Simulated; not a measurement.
**CoMo2S4 (C2/m): one cell under locks on the spin (series 3)**

Aim: hold or release the moments of CoMo2S4 (C2/m) in several ways at one fixed cell, and compare the energies. Cell and atoms stay fixed.

Computed with an electronic-structure code (DFT PBEsol+U (U = 4 eV, J = 0.7 eV on Co d, Mo d), plane waves, PAW, unless a step's input says otherwise).

4 further runs of the same task are left out: 4 that didn't finish.

**1. The structure to begin with**

The structure is monoclinic, space group C2/m (No. 12). Conventional cell: a = 12.696 Å, b = 3.277 Å, c = 5.897 Å, α = 90.00°, β = 115.50°, γ = 90.00°. Co (site symmetry 2/m) has 6 S at 2.36 to 2.44 Å as nearest neighbours. Around Mo (site symmetry m) lie 6 S at 2.37 to 2.57 Å. S (site symmetry m) is surrounded by 2 Co at 2.44 Å and 3 Mo at 2.50 to 2.57 Å. Around S (site symmetry m) lie 1 Co at 2.36 Å and 3 Mo at 2.37 to 2.39 Å.

As a file:

```xyz
7
Lattice="6.3481 -1.6385 0.0000 6.3481 1.6385 0.0000 -2.5385 0.0000 5.3227" Properties=species:S:1:pos:R:3 pbc="T T T"
Co    0.0000    0.0000    0.0000
Mo    7.6817    0.0000    3.6753
Mo    2.4760    0.0000    1.6474
S     5.6170    0.0000    5.2013
S     4.5407    0.0000    0.1214
S     9.9506    0.0000    2.9748
S     0.2070    0.0000    2.3478
```

The runs: no spin polarisation; total moment held at first, then free, 4.50 μB per cell; ferrimagnetic site moments held; total moment locked, 9.00 μB per cell.

An earlier series on this cell reached its lowest free state from «ferrimagnetic site moments held at first, then free», perhaps among other starts.

**2. No spin polarisation**

input.yaml

```yaml
crystal:
  lattice:
    - [6.34808133, -1.63849987, 0.0]
    - [6.34808133, 1.63849987, 0.0]
    - [-2.53850128, 0.0, 5.32265564]
  atoms:
    - { symbol: Co, position: [0.0, 0.0, 0.0] }
    - { symbol: Mo, position: [0.7431, 0.7431, 0.6905] }
    - { symbol: Mo, position: [0.2569, 0.2569, 0.3095] }
    - { symbol: S, position: [0.6378, 0.6378, 0.9772] }
    - { symbol: S, position: [0.3622, 0.3622, 0.0228] }
    - { symbol: S, position: [0.8955, 0.8955, 0.5589] }
    - { symbol: S, position: [0.1045, 0.1045, 0.4411] }
basis:
  ecutwfc: 420
  ecutrho_ratio: 4
kpoints:
  mp_grid: { grid: [6, 6, 4] }
hamiltonian:
  xc: pbesol
  hubbard:
    sites:
      - { site: 0, l: d, u: 4.0, j: 0.7 }
      - { site: 1, l: d, u: 4.0, j: 0.7 }
      - { site: 2, l: d, u: 4.0, j: 0.7 }
scf:
  occupations: { method: gaussian, width: 0.05 }
  lower_state_search: "off"
  max_iter: 150
output:
  forces: true
  stress: true
  eigenvalues: true
  populations: true
  hubbard: { sites: [{ site: 0, l: d }, { site: 1, l: d }, { site: 2, l: d }] }
```

Run with:

```
dft run input.yaml --threads 4 --pin off --max-ram 6144MiB --backend cpu --events-out ev --progress --plain --runs-dir out
```

Output, cut to the lines that bear on the results:

```text
Warning: RAYON_NUM_THREADS=4 ignored (pool sized by the plan → 4); use --threads N
[...]
Co: projections on atomic orbitals take those of the free atom [Ne] 3s2 3p6 3d7 4s2, of charge +0.00 (hamiltonian.pseudopotentials.projection_atoms); the dataset's partial waves leave at most 1.4e-6 of an orbital's norm unspanned inside its sphere
Mo: projections on atomic orbitals take those of the free atom [Ar 3d10] 4s2 4p6 4d5 5s1, of charge +0.00 (hamiltonian.pseudopotentials.projection_atoms); the dataset's partial waves leave at most 6.0e-6 of an orbital's norm unspanned inside its sphere
S: projections on atomic orbitals take those of the free atom [Ne] 3s2 3p4, of charge +0.00 (hamiltonian.pseudopotentials.projection_atoms); the dataset's partial waves leave at most 1.6e-7 of an orbital's norm unspanned inside its sphere
[...]
Pseudopotentials: kind: paw
Pseudopotential: Co, paw, valence charge 17, recommended cutoff 420 eV (normal), Co.paw
Pseudopotential: Mo, paw, valence charge 14, recommended cutoff 420 eV (normal), Mo.paw
Pseudopotential: S, paw, valence charge 6, recommended cutoff 420 eV (normal), S.paw
Functional definition: PBEsol
[...]
Crystal: 7 atoms, lattice volume = 110.725 Å³
Basis set: ecut = 420 eV, 2167 PW (Γ), FFT grids on a1−a2, a2, a3, exchange–correlation on 48×90×80 points (8 copies of the dense FFT grid, shifted against one another)
[...]
  atom   3  Mo    -0.12561524     0.00000000     0.90027518
  atom   4  S     -0.92253329    -0.00000000    -0.09857993
  atom   5  S      0.92253329     0.00000000     0.09857993
  atom   6  S      0.12304297     0.00000000     0.61287046
  atom   7  S     -0.12304297    -0.00000000    -0.61287046
[...]
--- Stress (GPa, compression-positive) ---
       -8.023772      -0.000000       1.540828
       -0.000000     -10.271649      -0.000000
        1.540822      -0.000000      -5.110939
  P = ⅓ Tr σ = -7.8021 GPa (-78.021 kbar)
--- Band table (eV; the first three rows and the last of 47) ---
[...]
Occupation matrices written to <dir>
--- Löwdin populations: 7 sites ---
  site symbol       q [e]
     0     Co     16.4931
     1     Mo     13.7465
     2     Mo     13.7465
     3      S      6.2059
     4      S      6.2059
     5      S      6.0310
     6      S      6.0310
  spilling = 0.007827 (of n_electrons = 69.000000)
--- Occupation matrices: 3 shells (run DFT+U table (all-electron-ortho-atomic); ε = 5.17e-3) ---
  Co0 d_3D: site group C2h (2/m)
  Co0 d_3D -      Tr n = 3.9693  λ = 0.481 0.616 0.944 0.956 0.971  [xy 0.99 (Eg 1.00) Bg(1.00) | z2 0.96 (Eg 1.00) Ag(1.00) | xz 0.88 (T2g 1.00) Ag(1.00) | yz 0.99 (T2g 1.00) Bg(1.00) | x2-y2 0.92 (T2g 1.00) Ag(1.00)]
  Mo1 d_4D: site group Cs (m)
  Mo1 d_4D -      Tr n = 2.6242  λ = 0.387 0.425 0.526 0.643 0.643  [x2-y2 0.52 A'(1.00) | yz 0.83 A''(1.00) | xz 0.40 A'(1.00) | 2× xy 0.41 A'(0.50)]
  Mo2 d_4D: site group Cs (m)
  Mo2 d_4D -      Tr n = 2.6242  λ = 0.387 0.425 0.526 0.643 0.643  [x2-y2 0.52 A'(1.00) | yz 0.83 A''(1.00) | xz 0.40 A'(1.00) | 2× xy 0.41 A'(0.50)]
  Tr n, λ and their labels are of the run-group-symmetrised matrices; stabiliser: 8 of 8 elements of G0×{1,Θ} (closed), max defect 3.4e-15 at τ = 1.1e-3
```

It took 6.5 s on 4 threads of Arm Neoverse V2, shared host; peak memory 0.69 GiB.

End state: no gap, pressure -7.8 GPa, no moment over 0.05 μB in any sphere, largest force component 0.92 eV/Å, 4 symmetry operations imposed.

The shells' filling, with natural orbitals sorted by occupation:

```csv
shell,channel,electrons,over 0.8,0.2 to 0.8,under 0.2
Co 3d (atom 1),each spin,3.97,3,2,0
Mo 4d (atom 2),each spin,2.62,0,5,0
```

**3. Total moment held at first, then free, 4.50 μB per cell**

Edit input.yaml of step 2 so:

```diff
@@ -6,5 +6,5 @@
   atoms:
-    - { symbol: Co, position: [0.0, 0.0, 0.0] }
-    - { symbol: Mo, position: [0.7431, 0.7431, 0.6905] }
-    - { symbol: Mo, position: [0.2569, 0.2569, 0.3095] }
+    - { symbol: Co, position: [0.0, 0.0, 0.0], spin: 1.5 }
+    - { symbol: Mo, position: [0.7431, 0.7431, 0.6905], spin: 1.5 }
+    - { symbol: Mo, position: [0.2569, 0.2569, 0.3095], spin: 1.5 }
     - { symbol: S, position: [0.6378, 0.6378, 0.9772] }
@@ -35 +35,5 @@
   hubbard: { sites: [{ site: 0, l: d }, { site: 1, l: d }, { site: 2, l: d }] }
+magnetization:
+  spin_polarized: true
+  initial_magnetization: 4.5
+  spin_locking: { lock_magnetization: soft, n_iters: 6 }
```

The lock is temporary (n_iters 6) and is released on the way.

Run with:

```
dft run input.yaml --threads 4 --pin off --max-ram 6144MiB --backend cpu --events-out ev --progress --plain --runs-dir out
```

Output, cut to the lines that bear on the results:

```text
Warning: output.stress: scf.convergence.dr2_threshold = 1e-7 eV (the SCF's general default) is looser than the 7e-10 eV advised for a printed stress (1e-10 eV for each atom of the cell: 7). What an SCF threshold leaves in a stress goes as its square root, and in the free energy as the [...]
Warning: RAYON_NUM_THREADS=4 ignored (pool sized by the plan → 4); use --threads N
[...]
Co: projections on atomic orbitals take those of the free atom [Ne] 3s2 3p6 3d7 4s2, of charge +0.00 (hamiltonian.pseudopotentials.projection_atoms); the dataset's partial waves leave at most 1.4e-6 of an orbital's norm unspanned inside its sphere
Mo: projections on atomic orbitals take those of the free atom [Ar 3d10] 4s2 4p6 4d5 5s1, of charge +0.00 (hamiltonian.pseudopotentials.projection_atoms); the dataset's partial waves leave at most 6.0e-6 of an orbital's norm unspanned inside its sphere
[...]
  Co0 d_3D: site group C2h (2/m)
  Co0 d_3D up     Tr n = 4.9205  λ = 0.968 0.984 0.987 0.988 0.994  [z2 0.88 (Eg 0.92) Ag(1.00) | 3× yz 0.33 (T2g 0.65) Bg(0.67) | x2-y2 0.73 (T2g 0.96) Ag(1.00)]
  Co0 d_3D dn     Tr n = 2.6224  λ = 0.184 0.232 0.265 0.969 0.973  [z2 0.89 (Eg 0.91) Ag(1.00) | xy 0.92 (Eg 0.96) Bg(1.00) | xz 0.51 (T2g 0.96) Ag(1.00) | 2× yz 0.46 (T2g 0.95) Ag(0.50)]
  Mo1 d_4D: site group Cs (m)
  Mo1 d_4D up     Tr n = 3.0970  λ = 0.419 0.422 0.637 0.668 0.952  [2× yz 0.41 A'(0.50) | xy 0.83 A''(1.00) | xz 0.38 A'(1.00) | z2 0.70 A'(1.00)]
  Mo1 d_4D dn     Tr n = 2.1021  λ = 0.211 0.371 0.396 0.527 0.598  [z2 0.69 A'(1.00) | xz 0.52 A'(1.00) | yz 0.75 A''(1.00) | xz 0.47 A'(1.00) | xy 0.75 A''(1.00)]
  Mo2 d_4D: site group Cs (m)
  Mo2 d_4D up     Tr n = 3.0970  λ = 0.419 0.422 0.637 0.668 0.952  [2× yz 0.41 A'(0.50) | xy 0.83 A''(1.00) | xz 0.38 A'(1.00) | z2 0.70 A'(1.00)]
  Mo2 d_4D dn     Tr n = 2.1021  λ = 0.211 0.371 0.396 0.527 0.598  [z2 0.69 A'(1.00) | xz 0.52 A'(1.00) | yz 0.75 A''(1.00) | xz 0.47 A'(1.00) | xy 0.75 A''(1.00)]
  Tr n, λ and their labels are of the run-group-symmetrised matrices; stabiliser: 4 of 8 elements of G0×{1,Θ} (closed), max defect 3.4e-15 at τ = 1.1e-3
```

Wall time 19 s (4 threads of Arm Neoverse V2, shared host); peak memory 0.79 GiB.

Result: no gap, pressure 3.2 GPa, moments in spheres Co 2.30; Mo 0.72; S 0.10 μB, largest force component 0.34 eV/Å, 4 symmetry operations imposed.

How the shells are filled (orbitals counted by the eigenvalues of the occupation matrices):

```csv
shell,channel,electrons,over 0.8,0.2 to 0.8,under 0.2
Co 3d (atom 1),up,4.92,5,0,0
Co 3d (atom 1),down,2.62,2,2,1
Mo 4d (atom 2),up,3.10,1,4,0
Mo 4d (atom 2),down,2.10,0,5,0
```

**4. Ferrimagnetic site moments held**

Edit input.yaml of step 3 so:

```diff
@@ -6,5 +6,5 @@
   atoms:
-    - { symbol: Co, position: [0.0, 0.0, 0.0], spin: 1.5 }
-    - { symbol: Mo, position: [0.7431, 0.7431, 0.6905], spin: 1.5 }
-    - { symbol: Mo, position: [0.2569, 0.2569, 0.3095], spin: 1.5 }
+    - { symbol: Co, position: [0.0, 0.0, 0.0], spin: 2.3 }
+    - { symbol: Mo, position: [0.7431, 0.7431, 0.6905], spin: -0.36 }
+    - { symbol: Mo, position: [0.2569, 0.2569, 0.3095], spin: 0.72 }
     - { symbol: S, position: [0.6378, 0.6378, 0.9772] }
@@ -37,3 +37,2 @@
   spin_polarized: true
-  initial_magnetization: 4.5
-  spin_locking: { lock_magnetization: soft, n_iters: 6 }
+  spin_locking: { lock_spins: true }
```

The lock stays on to the end, so the result is a constrained state.

Run with:

```
dft run input.yaml --threads 4 --pin off --max-ram 6144MiB --backend cpu --events-out ev --progress --plain --runs-dir out
```

Output, cut to the lines that bear on the results:

```text
Warning: output.stress: scf.convergence.dr2_threshold = 1e-7 eV (the SCF's general default) is looser than the 7e-10 eV advised for a printed stress (1e-10 eV for each atom of the cell: 7). What an SCF threshold leaves in a stress goes as its square root, and in the free energy as the [...]
Warning: output.stress: the lock of the moments that magnetization.spin_locking holds to the close lets an SCF meet its threshold on dr2 anywhere within the lock's freeze window, and the stress can move with the moments there: no threshold on dr2 bounds that. The window is the square root [...]
Warning: RAYON_NUM_THREADS=4 ignored (pool sized by the plan → 4); use --threads N
[...]
Co: projections on atomic orbitals take those of the free atom [Ne] 3s2 3p6 3d7 4s2, of charge +0.00 (hamiltonian.pseudopotentials.projection_atoms); the dataset's partial waves leave at most 1.4e-6 of an orbital's norm unspanned inside its sphere
Mo: projections on atomic orbitals take those of the free atom [Ar 3d10] 4s2 4p6 4d5 5s1, of charge +0.00 (hamiltonian.pseudopotentials.projection_atoms); the dataset's partial waves leave at most 6.0e-6 of an orbital's norm unspanned inside its sphere
[...]
WARN: magnetisation constraint 0 stalled: max|Δm| = 1.39e-2 μB after 2.51e-2 (insufficient decrease); penalty doubled to λ_eff = 2.000 eV/μB² (escalation 1) — a constraint that keeps stalling ends the run as non-convergence; consider a larger constraint lambda
[...]
  site symbol       q [e]    m [muB]
     0     Co     16.1308     2.2996
     1     Mo     13.7024    -0.5465
     2     Mo     13.6795     1.0155
     3      S      6.3750     0.1494
     4      S      6.3639     0.0403
     5      S      6.1293     0.0485
     6      S      6.1180    -0.0041
  spilling = 0.007261 (of n_electrons = 69.000000)
--- Occupation matrices: 3 shells (run DFT+U table (all-electron-ortho-atomic); ε = 1.41e-2) ---
  Co0 d_3D: site group Cs (m)
  Co0 d_3D up     Tr n = 4.9241  λ = 0.971 0.984 0.988 0.988 0.993  [5× z2 0.20 (T2g 0.60) A'(0.60)]
  Co0 d_3D dn     Tr n = 2.6183  λ = 0.218 0.218 0.239 0.970 0.974  [2× xy 0.46 (T2g 0.52) A'(0.50) | z2 0.98 (Eg 0.94) A'(1.00) | 2× yz 0.46 (T2g 0.95) A'(0.50)]
  Mo1 d_4D: site group Cs (m)
  Mo1 d_4D up     Tr n = 2.3264  λ = 0.190 0.400 0.441 0.632 0.664  [z2 0.66 A'(1.00) | xz 0.55 A'(1.00) | yz 0.77 A''(1.00) | xy 0.77 A''(1.00) | xz 0.41 A'(1.00)]
  Mo1 d_4D dn     Tr n = 2.8717  λ = 0.383 0.390 0.559 0.621 0.919  [2× yz 0.40 A'(0.50) | xz 0.40 A'(1.00) | xy 0.80 A''(1.00) | z2 0.71 A'(1.00)]
  Mo2 d_4D: site group Cs (m)
  Mo2 d_4D up     Tr n = 3.0872  λ = 0.420 0.423 0.634 0.652 0.958  [2× yz 0.41 A'(0.50) | xy 0.82 A''(1.00) | z2 0.36 A'(1.00) | z2 0.60 A'(1.00)]
  Mo2 d_4D dn     Tr n = 2.0852  λ = 0.162 0.371 0.404 0.553 0.596  [z2 0.71 A'(1.00) | xz 0.51 A'(1.00) | yz 0.71 A''(1.00) | xz 0.47 A'(1.00) | xy 0.71 A''(1.00)]
  Tr n, λ and their labels are of the run-group-symmetrised matrices; stabiliser: 2 of 4 elements of G0×{1,Θ} (closed), max defect 3.4e-15 at τ = 3.0e-3
```

Run time: 55 s. Hardware: 4 threads of Arm Neoverse V2, shared host; peak memory 0.72 GiB.

It ends with a gap on the mesh of 0.19 eV, pressure 3.1 GPa, moments in spheres Co 2.30; Mo -0.36, 0.72; S 0.10 μB, largest force component 1.03 eV/Å, 2 symmetry operations imposed. The constraint stalled on the way, as the log tells.

How the shells are filled (orbitals counted by the eigenvalues of the occupation matrices):

```csv
shell,channel,electrons,over 0.8,0.2 to 0.8,under 0.2
Co 3d (atom 1),up,4.92,5,0,0
Co 3d (atom 1),down,2.62,2,3,0
Mo 4d (atom 2),up,2.33,0,4,1
Mo 4d (atom 2),down,2.87,1,4,0
Mo 4d (atom 3),up,3.09,1,4,0
Mo 4d (atom 3),down,2.09,0,4,1
```

Spin moments on the atoms, as numbers (put along z; the direction is arbitrary without spin–orbit coupling):

```csv
atom,x (μB),y (μB),z (μB)
Co1,0.00,0.00,2.30
Mo2,0.00,0.00,-0.36
Mo3,0.00,0.00,0.72
S4,0.00,0.00,0.10
```

[end of part 1 of 2]
